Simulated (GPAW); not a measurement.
HfS2:

```
Hf S
1.0
     3.63966    0.00000    0.00000
    -1.81983    3.15204    0.00000
     0.00000    0.00000    6.05556
Hf S
1 2
Cartesian
  0.0000 0.0000 0.0000
  0.0000 2.1014 1.4294
  1.8198 1.0507 4.6262
```

The cell is a database's computed one.

Program: GPAW 26.7.0. Alike in all runs: task band structure; cell as given; k mesh 6 × 6 × 3; cutoff (eV) 600; smearing fermi-dirac 0.05 eV.

Q: Order these runs on this cell by their pressure, lowest first.
A. level LDA; potentials or basis PAW data sets generated in the run's folder for this functional, pw; spin off; band points 80
B. level AM05; potentials or basis PAW data sets generated in the run's folder for this functional, pw; spin SOC, no magnetisation; band points 80; spin axis theta (degrees) 90; spin axis phi (degrees) 45; soc after scf second variation
C. level RPBE; potentials or basis the program's PAW data sets (release 1.2.1) made for this functional, pw; spin SOC, no magnetisation; band points 60; spin axis theta (degrees) 0; spin axis phi (degrees) 0; soc after scf second variation

A: A (-3.9 GPa), B (-0.9 GPa), C (4.5 GPa).

Caveats: spin-orbit coupling was added after a scalar SCF, so levels and gaps hold it while energy, forces, pressure and moments don't (some runs); this functional lacks dispersion, which binds the layers, so the pressure and a relaxed spacing across them are unreliable (some runs).

Runs at the PBE level aren't shown here.

Wall-clock times with 3 atoms in the input: RPBE band structure, 48 s on one thread of Intel Xeon Platinum 8488C (Sapphire Rapids); LDA band structure, 66 s on one thread of Intel Xeon Platinum 8488C (Sapphire Rapids); AM05 band structure, 91 s on one thread of Arm Neoverse V1. This isn't a like-for-like benchmark. The hosts were shared, so the times are rough.
